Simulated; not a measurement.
Wanted: the native input for a run.

- Task: relaxation of cell and atoms
- Functional: PBEsol
- Potentials or basis: all-electron LAPW, relativistic spinors
- Basis error allowed: 0.001 eV/atom
- k mesh: 5 × 5 × 5
- Occupations: fermi-dirac, width 0.05 eV
- Spin: spin-orbit coupling, no magnetisation

LaAg:

```
CELL_PARAMETERS angstrom
3.76000 0.00000 0.00000
0.00000 3.76000 0.00000
0.00000 0.00000 3.76000
ATOMIC_POSITIONS crystal
La 0.50000 0.50000 0.50000
Ag 0.00000 0.00000 0.00000
```

One way to write it, as run:

input.yaml

```yaml
crystal:
  lattice:
    - [3.76, 0.0, 0.0]
    - [0.0, 3.76, 0.0]
    - [0.0, 0.0, 3.76]
  atoms:
    - { symbol: La, position: [0.5, 0.5, 0.5] }
    - { symbol: Ag, position: [0.0, 0.0, 0.0] }
kpoints:
  mp_grid: { grid: [5, 5, 5] }
scf:
  occupations: { method: fermi_dirac, width: 0.05 }
hamiltonian:
  xc: pbesol
  pseudopotentials: { kind: all_electron, lapw: { basis_error: 0.001 } }
magnetization:
  noncollinear: true
  spin_orbit: true
output:
  forces: true
  stress: true
relax:
  f_tol: 0.005
  max_steps: 60
  cell: {}
```

Potentials or basis: all-electron LAPW, relativistic spinors.

Command:

```bash
$ dft run input.yaml --threads 2 --pin off --max-ram 6144MiB --backend cpu --events-out ev --progress --plain --runs-dir out
```

It gave:

```yaml
Relaxed_volume: 26.47 Å³/atom
Relaxed_cell: a = 3.755 Å, b = 3.755 Å, c = 3.755 Å, α = 90.00°, β = 90.00°, γ = 90.00°
Space_group_after_relaxing_to_0.05_Å: Pm-3m (No. 221)
Energy_gained_by_relaxing: 0.1 meV/atom
Ionic_steps: 4
Pressure_after_relaxing: 0.0 GPa
```

Caveat: the k mesh is thin for a metal, which can move the energy by tens of meV per atom.

It took 59 s on 2 threads of Arm Neoverse V1, on a shared host, peak memory 0.46 GiB.
